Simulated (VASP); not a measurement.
# Li2Se (Fm-3m) in VASP: a series of runs, part 2 of 2

VASP 6.6.1. The steps go on from the part before.

**5. Relaxation of cell and atoms, BLYP+D3**

Input file INCAR:

```
SYSTEM = Li2Se
PREC = Accurate
ENCUT = 600
EDIFF = 1E-7
ISMEAR = -1
SIGMA = 0.05
LREAL = .False.
LASPH = .True.
NELM = 100
ALGO = Normal
ISIF = 3
LWAVE = .False.
LCHARG = .False.
GGA = B5
ALDAX = 1.0
AGGAX = 1.0
AGGAC = 1.0
ALDAC = 0.0
IVDW = 11
VDW_S6 = 1.0
VDW_S8 = 1.682
VDW_SR = 1.094
VDW_SR8 = 1.0
IBRION = 2
NSW = 60
EDIFFG = -0.005
```

Input file KPOINTS:

```
regular mesh
0
Gamma
  8 8 8
  0 0 0
```

Input file POSCAR:

```
Li2Se
1.0
    0.0000000000      3.0025000000      3.0025000000
    3.0025000000      0.0000000000      3.0025000000
    3.0025000000      3.0025000000      0.0000000000
Se Li
1 2
Direct
    0.0000000000      0.0000000000      0.0000000000
    0.7500000000      0.7500000000      0.7500000000
    0.2500000000      0.2500000000      0.2500000000
```

Potentials or basis: VASP PAW PBE potentials, release 64 (Se, Li_sv).

Started as:

```console
$ cat potpaw_PBE.64/Se/POTCAR potpaw_PBE.64/Li_sv/POTCAR > POTCAR
$ mpirun -np 1 vasp_std > vasp.out
```

OUTCAR:

```text
SYSTEM = Li2Se
   PREC = Accurate
   ENCUT = 600
   EDIFF = 1E-7
   ISMEAR = -1
   LREAL = .False.
   LASPH = .True.
   NELM = 100
   ISIF = 3
   GGA = B5
   IVDW = 11
   IBRION = 2
   NSW = 60
   EDIFFG = -0.005
 IVDW          = 11

 ion  position               nearest neighbor table
   1  0.000  0.000  0.000-   2 2.60   3 2.60   2 2.60   2 2.60   2 2.60   3 2.60   3 2.60   3 2.60

   2  0.750  0.750  0.750-   1 2.60   1 2.60   1 2.60   1 2.60
   3  0.250  0.250  0.250-   1 2.60   1 2.60   1 2.60   1 2.60

  LATTYP: Found a face centered cubic cell.
 ALAT       =     6.0050000000

  Lattice vectors:

 A1 = (   0.0000000000,   3.0025000000,   3.0025000000)
 A2 = (   3.0025000000,   0.0000000000,   3.0025000000)
 A3 = (   3.0025000000,   3.0025000000,   0.0000000000)

Analysis of symmetry for initial positions (statically):
=====================================================================
 Subroutine PRICEL returns:
 Original cell was already a primitive cell.

 Routine SETGRP: Setting up the symmetry group for a
 face centered cubic supercell.

 Subroutine GETGRP returns: Found 48 space group operations
 (whereof 48 operations were pure point group operations)
 out of a pool of 48 trial point group operations.

The static configuration has the point symmetry O_h .

Analysis of symmetry for dynamics (positions and initial velocities):
=====================================================================
 Subroutine PRICEL returns:
 Original cell was already a primitive cell.

 Routine SETGRP: Setting up the symmetry group for a
 face centered cubic supercell.

 Subroutine GETGRP returns: Found 48 space group operations
 (whereof 48 operations were pure point group operations)
 out of a pool of 48 trial point group operations.

The dynamic configuration has the point symmetry O_h .

 Subroutine INISYM returns: Found 48 space group operations
 (whereof 48 operations are pure point group operations),
 and found     1 'primitive' translations

----------------------------------------------------------------------------------------

                                     Primitive cell

  volume of cell :      54.1351
[... 111 lines left out ...]
     AMIX_MAG =   1.60;   BMIX_MAG =  1.00
  volume/ion in A,a.u.               =      18.05       121.77
  Fermi-wavevector in a.u.,A,eV,Ry     =   0.990776  1.872296 13.355989  0.981637
  Thomas-Fermi vector in A             =   2.122471
   LORBIT       =      0    0 simple, 1 ext, 2 COOP (PROOUT), +10 PAW based schemes
   GGA     = B5    functional components
   LHFCALC =     F    Hartree Fock is set to
   AEXX    =    0.0000 exact exchange contribution
   IVDW    =    11    specifies the selected vdW correction
   LEPSILON=     F    determine dielectric tensor
   LRPA    =     F    only Hartree local field effects (RPA)
 conjugate gradient relaxation of ions
 non-spin polarized calculation
  energy-cutoff  :      600.00
  volume of cell :       54.14
 maximum number of plane-waves:      1832
 NGX is ok and might be reduce to    36
   NGX = 17   NGY = 17   NGZ = 17

--------------------------------------- Ionic step        1  -------------------------------------------

 number of electron      11.9999992 magnetization

 Free energy of the ion-electron system (eV)
  ---------------------------------------------------
  ext. energy  EPLUGINS =         0.00000000
  ---------------------------------------------------
  free energy    TOTEN  =       -10.38350605 eV

  energy without entropy =      -10.38350605  energy(sigma->0) =      -10.38350605

------------------------ aborting loop because EDIFF is reached ----------------------------------------

 Edisp (eV)   -1.03040

 E8    (eV) :    -0.6783
[... 32 lines left out ...]
--------------------------------------- Ionic step        2  -------------------------------------------

 number of electron      12.0000000 magnetization

 E-fermi :   2.6814     XC(G=0):  -7.9102

 val. band max:        1.6612824036   @ k =   0.0000   0.0000   0.0000
 cond. band min:       4.8516561744   @ k =   0.5000   0.5000   0.0000
 fundamental gap:      3.1903737707
 Fermi energy:         2.6814028504

 k-point     1 :       0.0000    0.0000    0.0000
  band No.  band energies     occupation
      1     -43.6679      2.00000
      2     -43.6407      2.00000
      3      -9.8481      2.00000
      4       1.6613      2.00000
      5       1.6613      2.00000
      6       1.6613      2.00000
      7       5.5040      0.00000
      8       7.3773      0.00000
      9       7.3773      0.00000
     10       7.3773      0.00000
[... 339 lines left out ...]
--------------------------------------- Ionic step        3  -------------------------------------------

 number of electron      12.0000005 magnetization

 Free energy of the ion-electron system (eV)
  ---------------------------------------------------
  ext. energy  EPLUGINS =         0.00000000
  ---------------------------------------------------
  free energy    TOTEN  =       -10.30012424 eV

  energy without entropy =      -10.30012424  energy(sigma->0) =      -10.30012424

 E-fermi :   2.9555     XC(G=0):  -8.0544

 val. band max:        1.9047093085   @ k =   0.0000   0.0000   0.0000
 cond. band min:       5.0607357210   @ k =   0.5000   0.5000   0.0000
 fundamental gap:      3.1560264124
 Fermi energy:         2.9555411411

 k-point     1 :       0.0000    0.0000    0.0000
  band No.  band energies     occupation
      1     -43.3708      2.00000
      2     -43.3389      2.00000
      3      -9.7178      2.00000
      4       1.9047      2.00000
      5       1.9047      2.00000
      6       1.9047      2.00000
      7       5.9320      0.00000
      8       7.6376      0.00000
      9       7.6376      0.00000
     10       7.6376      0.00000
[... 333 lines left out ...]
  FREE ENERGIE OF THE ION-ELECTRON SYSTEM (eV)
  ---------------------------------------------------
  free  energy   TOTEN  =       -11.4575076298 eV

  energy  without entropy=      -11.4575076298  energy(sigma->0) =      -11.45750763

 reached required accuracy - stopping structural energy minimisation
```

CONTCAR:

```text
Li2Se
   1.00000000000000
     0.0000000000000000    2.9166419346238217    2.9166419346238217
     2.9166419346238217    0.0000000000000000    2.9166419346238217
     2.9166419346238217    2.9166419346238217    0.0000000000000000
  Se              Li
     1     2
Direct
     0.0000000000000000    0.0000000000000000    0.0000000000000000
     0.7500000000000000    0.7500000000000000    0.7500000000000000
     0.2500000000000000    0.2500000000000000    0.2500000000000000

  0.00000000E+00  0.00000000E+00  0.00000000E+00
  0.00000000E+00  0.00000000E+00  0.00000000E+00
  0.00000000E+00  0.00000000E+00  0.00000000E+00
```

It took 65 s on 1 thread of Intel Xeon Platinum 8488C (Sapphire Rapids), shared host; peak memory 0.23 GiB.

What came out:

```
Free energy                            : -11.4575 eV
Relaxed volume                         : 16.54 Å³/atom
Relaxed cell                           : a = 4.125 Å, b = 4.125 Å, c = 4.125 Å, α = 60.00°, β = 60.00°, γ = 60.00°
Space group after relaxing (to 0.05 Å) : Fm-3m (No. 225)
Energy gained by relaxing              : 14.5 meV/atom
Ionic steps                            : 3
Pressure after relaxing                : 0.0 GPa
Band gap on the k mesh                 : 3.16 eV, indirect (least direct gap 4.03 eV)
Dispersion energy per atom             : -0.386 eV
```

Step by step:
```csv
step,energy change (eV),largest force (eV/Å),pressure (GPa),volume (Å³)
1,0.0000,0.0000,-2.90,54.14
2,-0.0346,0.0000,-1.46,51.61
3,-0.0436,0.0000,0.02,49.62
```

Final structure:
```
Se Li
1.0
     0.00000    2.91664    2.91664
     2.91664    0.00000    2.91664
     2.91664    2.91664    0.00000
Se Li
1 2
Direct
  0.00000 0.00000 0.00000
  0.75000 0.75000 0.75000
  0.25000 0.25000 0.25000
```

Caveat: the cutoff is under 1.25 times the usual one of these potentials, so pressure, stress and relaxed cells hold a basis-set (Pulay) error; the PAW data sets were made with another functional, which shifts forces and pressure a little. Expect the measured gap to be larger: semilocal functionals such as BLYP lack the derivative discontinuity.

**6. Relaxation of cell and atoms, BLYP+D3(BJ)**

Input file INCAR:

```
PREC = Accurate ; ENCUT = 600
EDIFF = 1E-7 ; ISMEAR = -1
SIGMA = 0.05 ; LREAL = F
LASPH = T ; NELM = 80
ALGO = Normal ; ISIF = 3
LWAVE = F ; LCHARG = F
GGA = B5 ; ALDAX = 1.0
AGGAX = 1.0 ; AGGAC = 1.0
ALDAC = 0.0 ; IVDW = 12
VDW_S6 = 1.0 ; VDW_S8 = 2.6996
VDW_A1 = 0.4298 ; VDW_A2 = 4.2359
IBRION = 2 ; NSW = 60
EDIFFG = -0.01
```

Input file KPOINTS:

```
regular mesh
0
Gamma
  8 8 8
```

POSCAR is that of step 5.

Potentials or basis: VASP PAW PBE potentials, release 64 (Se, Li_sv).

Started as:

```console
$ cat potpaw_PBE.64/Se/POTCAR potpaw_PBE.64/Li_sv/POTCAR > POTCAR
$ mpirun -np 1 vasp_std > vasp.out
```

Wall time 86 s (1 thread of Intel Xeon Platinum 8488C (Sapphire Rapids), shared host); peak memory 0.22 GiB.

Results (log left out):

| Property | Result |
| --- | --- |
| Free energy | -12.2262 eV |
| Relaxed volume | 15.74 Å³/atom |
| Relaxed cell | a = 4.057 Å, b = 4.057 Å, c = 4.057 Å, α = 60.00°, β = 60.00°, γ = 60.00° |
| Space group after relaxing (to 0.05 Å) | Fm-3m (No. 225) |
| Energy gained by relaxing | 35.9 meV/atom |
| Ionic steps | 4 |
| Pressure after relaxing | 0.0 GPa |
| Band gap on the k mesh | 3.11 eV, indirect (least direct gap 4.27 eV) |
| Dispersion energy per atom | -0.673 eV |

Step by step:
```tsv
step	energy change (eV)	largest force (eV/Å)	pressure (GPa)	volume (Å³)
1	0.0000	0.0000	-4.49	54.14
2	-0.0843	0.0000	-2.38	50.27
3	-0.1076	0.0000	-0.19	47.44
4	-0.1077	0.0000	0.02	47.22
```

Final structure:
```
CELL_PARAMETERS angstrom
0.00000 2.86883 2.86883
2.86883 0.00000 2.86883
2.86883 2.86883 0.00000
ATOMIC_POSITIONS crystal
Se 0.00000 0.00000 0.00000
Li 0.75000 0.75000 0.75000
Li 0.25000 0.25000 0.25000
```

Levels at points of the mesh, in eV from the valence-band top:
```csv
k point,band 4,band 5,band 6,band 7,band 8,band 9
"(0.00, 0.00, 0.00)",0.00,0.00,0.00,4.27,5.75,5.75
"(0.50, 0.00, 0.00)",-3.31,-0.63,-0.63,5.84,6.13,6.13
"(0.50, 0.50, 0.00)",-2.55,-1.71,-1.71,3.11,6.65,11.39
```

Caveat: the cutoff is under 1.25 times the usual one of these potentials, so pressure, stress and relaxed cells hold a basis-set (Pulay) error; the PAW data sets were made with another functional, which shifts forces and pressure a little; the volume moved by -13 % from the deposited cell, more than functionals usually miss.

**7. Overview**

```tsv
task	level	cell	cutoff (eV)	smearing	gap on the mesh (eV)	pressure (GPa)	relaxed volume (Å³/atom)
relaxation of cell and atoms	PW91	relaxed	600	fermi-dirac 0.05 eV	2.98	0.1	-
relaxation of cell and atoms	AM05	relaxed	600	fermi-dirac 0.05 eV	2.93	0.0	17.80
single point	PBE	as given	520	gaussian 0.028 eV	2.97	-	-
relaxation of cell and atoms	BLYP+D3	relaxed	600	fermi-dirac 0.05 eV	3.16	0.0	16.54
relaxation of cell and atoms	BLYP+D3(BJ)	relaxed	600	fermi-dirac 0.05 eV	3.11	0.0	15.74
```

Alike in all rows: potentials or basis VASP PAW PBE potentials, release 64 (Se, Li_sv); no spin polarisation; k mesh 8 × 8 × 8.

Caveats: the cutoff is under 1.25 times the usual one of these potentials, so pressure, stress and relaxed cells hold a basis-set (Pulay) error; the PAW data sets were made with another functional, which shifts forces and pressure a little (some runs); the relaxation stopped at its first step, so nothing moved (some runs); the volume moved by -13 % from the deposited cell, more than functionals usually miss (some runs).

Absolute energies hang on the potentials; compare differences alone.
